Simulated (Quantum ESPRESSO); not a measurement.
# HfO2 (Fm-3m) in Quantum ESPRESSO: notebook, part 2 of 2

Quantum ESPRESSO 7.5. Earlier steps stand in the parts before.

**3. Single point, rev-vdW-DF2, 10.48 Å³/atom**

Input file pw.in:

```
&CONTROL
  calculation = 'scf'
  prefix = 'pwscf'
  outdir = './tmp'
  pseudo_dir = './pseudo'
  tprnfor = .true.
  tstress = .true.
  disk_io = 'nowf'
/
&SYSTEM
  ibrav = 0
  nat = 3
  ntyp = 2
  ecutwfc = 84
  nbnd = 19
  input_dft = 'vdw-df2-b86r'
  occupations = 'smearing'
  smearing = 'fd'
  degauss = 0.00367493
/
&ELECTRONS
  conv_thr = 6d-10
  electron_maxstep = 120
  mixing_beta = 0.5
/
ATOMIC_SPECIES
Hf   178.4900 Hf.upf
O     15.9990 O.upf
CELL_PARAMETERS angstrom
   0.0000000000    2.5052914730    2.5052914730
   2.5052914730    0.0000000000    2.5052914730
   2.5052914730    2.5052914730    0.0000000000
ATOMIC_POSITIONS crystal
Hf     0.0000000000    0.0000000000    0.0000000000
O      0.7500000000    0.7500000000    0.7500000000
O      0.2500000000    0.2500000000    0.2500000000
K_POINTS automatic
9 9 9 0 0 0
```

Potentials or basis: PseudoDojo 0.4.1 SR PBE standard.

The run is started by

```bash
OMP_NUM_THREADS=1 pw.x -in pw.in > pw.out
```

The run converged. Its results:

```
Free energy            : -2442.7887 eV
Pressure               : 7.5 GPa
Band gap on the k mesh : 3.97 eV, indirect (least direct gap 4.09 eV)
```

Caveat: the potentials were made for another functional, which shifts forces and pressure; spin-orbit coupling is left out, which moves the levels of the heavy elements; an odd mesh through Γ misses points on the zone boundary, where band edges often lie.

**4. Single point, rev-vdW-DF2, 10.71 Å³/atom**

pw.in, as its differences from that of step 3:

```diff
@@ -29,5 +29,5 @@
 CELL_PARAMETERS angstrom
-   0.0000000000    2.5052914730    2.5052914730
-   2.5052914730    0.0000000000    2.5052914730
-   2.5052914730    2.5052914730    0.0000000000
+   0.0000000000    2.5229349520    2.5229349520
+   2.5229349520    0.0000000000    2.5229349520
+   2.5229349520    2.5229349520    0.0000000000
 ATOMIC_POSITIONS crystal
```

The run is started by

```bash
OMP_NUM_THREADS=1 pw.x -in pw.in > pw.out
```

The run converged. Its results:

- Free energy: -2442.8077 eV
- Pressure: 1.7 GPa
- Band gap on the k mesh: 3.91 eV, indirect (least direct gap 4.03 eV)

Caveat: the potentials were made for another functional, which shifts forces and pressure; spin-orbit coupling is left out, which moves the levels of the heavy elements; an odd mesh through Γ misses points on the zone boundary, where band edges often lie.

**5. Single point, rev-vdW-DF2, 10.93 Å³/atom**

pw.in, as its differences from that of step 4:

```diff
@@ -29,5 +29,5 @@
 CELL_PARAMETERS angstrom
-   0.0000000000    2.5229349520    2.5229349520
-   2.5229349520    0.0000000000    2.5229349520
-   2.5229349520    2.5229349520    0.0000000000
+   0.0000000000    2.5403350533    2.5403350533
+   2.5403350533    0.0000000000    2.5403350533
+   2.5403350533    2.5403350533    0.0000000000
 ATOMIC_POSITIONS crystal
```

The run is started by

```bash
OMP_NUM_THREADS=1 pw.x -in pw.in > pw.out
```

Results (log left out):

```
Free energy            : -2442.8037 eV
Pressure               : -3.6 GPa
Band gap on the k mesh : 3.85 eV, indirect (least direct gap 3.97 eV)
```

Caveat: the potentials were made for another functional, which shifts forces and pressure; spin-orbit coupling is left out, which moves the levels of the heavy elements; an odd mesh through Γ misses points on the zone boundary, where band edges often lie.

**6. Single point, rev-vdW-DF2, 11.15 Å³/atom**

pw.in, as its differences from that of step 5:

```diff
@@ -29,5 +29,5 @@
 CELL_PARAMETERS angstrom
-   0.0000000000    2.5403350533    2.5403350533
-   2.5403350533    0.0000000000    2.5403350533
-   2.5403350533    2.5403350533    0.0000000000
+   0.0000000000    2.5575000000    2.5575000000
+   2.5575000000    0.0000000000    2.5575000000
+   2.5575000000    2.5575000000    0.0000000000
 ATOMIC_POSITIONS crystal
```

Potentials or basis: PseudoDojo 0.4.1 SR PBE standard.

The run is started by

```bash
OMP_NUM_THREADS=1 pw.x -in pw.in > pw.out
```

It converged, with:

- Free energy: -2442.7790 eV
- Pressure: -8.2 GPa
- Band gap on the k mesh: 3.79 eV, indirect (least direct gap 3.91 eV)

Caveat: the potentials were made for another functional, which shifts forces and pressure; spin-orbit coupling is left out, which moves the levels of the heavy elements; an odd mesh through Γ misses points on the zone boundary, where band edges often lie.

**7. Single point, rev-vdW-DF2, 11.38 Å³/atom**

pw.in, as its differences from that of step 6:

```diff
@@ -29,5 +29,5 @@
 CELL_PARAMETERS angstrom
-   0.0000000000    2.5575000000    2.5575000000
-   2.5575000000    0.0000000000    2.5575000000
-   2.5575000000    2.5575000000    0.0000000000
+   0.0000000000    2.5744375797    2.5744375797
+   2.5744375797    0.0000000000    2.5744375797
+   2.5744375797    2.5744375797    0.0000000000
 ATOMIC_POSITIONS crystal
```

The run is started by

```bash
OMP_NUM_THREADS=1 pw.x -in pw.in > pw.out
```

Results (log left out):

```yaml
Free_energy: -2442.7359 eV
Pressure: -12.4 GPa
Band_gap_on_the_k_mesh: 3.74 eV, indirect (least direct gap 3.85 eV)
```

Caveat: the potentials were made for another functional, which shifts forces and pressure; spin-orbit coupling is left out, which moves the levels of the heavy elements; an odd mesh through Γ misses points on the zone boundary, where band edges often lie.

**8. Single point, rev-vdW-DF2, 11.60 Å³/atom**

pw.in, as its differences from that of step 7:

```diff
@@ -29,5 +29,5 @@
 CELL_PARAMETERS angstrom
-   0.0000000000    2.5744375797    2.5744375797
-   2.5744375797    0.0000000000    2.5744375797
-   2.5744375797    2.5744375797    0.0000000000
+   0.0000000000    2.5911551753    2.5911551753
+   2.5911551753    0.0000000000    2.5911551753
+   2.5911551753    2.5911551753    0.0000000000
 ATOMIC_POSITIONS crystal
```

The run is started by

```bash
OMP_NUM_THREADS=1 pw.x -in pw.in > pw.out
```

Results (log left out):

| Quantity | Value |
| --- | --- |
| Free energy | -2442.6761 eV |
| Pressure | -16.2 GPa |
| Band gap on the k mesh | 3.68 eV, indirect (least direct gap 3.79 eV) |

Caveat: the potentials were made for another functional, which shifts forces and pressure; spin-orbit coupling is left out, which moves the levels of the heavy elements; an odd mesh through Γ misses points on the zone boundary, where band edges often lie.

**9. Single point, rev-vdW-DF2, 11.82 Å³/atom**

pw.in, as its differences from that of step 8:

```diff
@@ -29,5 +29,5 @@
 CELL_PARAMETERS angstrom
-   0.0000000000    2.5911551753    2.5911551753
-   2.5911551753    0.0000000000    2.5911551753
-   2.5911551753    2.5911551753    0.0000000000
+   0.0000000000    2.6076597933    2.6076597933
+   2.6076597933    0.0000000000    2.6076597933
+   2.6076597933    2.6076597933    0.0000000000
 ATOMIC_POSITIONS crystal
```

Potentials or basis: PseudoDojo 0.4.1 SR PBE standard.

The run is started by

```bash
OMP_NUM_THREADS=1 pw.x -in pw.in > pw.out
```

It converged, with:

```yaml
Free_energy: -2442.6015 eV
Pressure: -19.6 GPa
Band_gap_on_the_k_mesh: 3.62 eV, indirect (least direct gap 3.73 eV)
```

Caveat: the potentials were made for another functional, which shifts forces and pressure; spin-orbit coupling is left out, which moves the levels of the heavy elements; an odd mesh through Γ misses points on the zone boundary, where band edges often lie.

**10. Equation of state, rev-vdW-DF2**

This step only gathers the single runs of the series.

Results:

* Equilibrium volume: 10.78 Å³/atom
* Bulk modulus: 257 GPa
* Pressure derivative of the bulk modulus: 4.3

Energy against volume, from the lowest point:
```csv
volume (Å³/atom),energy (meV/atom)
10.483,6.33
10.706,0.00
10.929,1.34
11.152,9.55
11.375,23.93
11.598,43.85
11.821,68.73
```

Caveat: the potentials were made for another functional, which shifts forces and pressure. Spin-orbit coupling is left out, which matters for the levels of Hf.
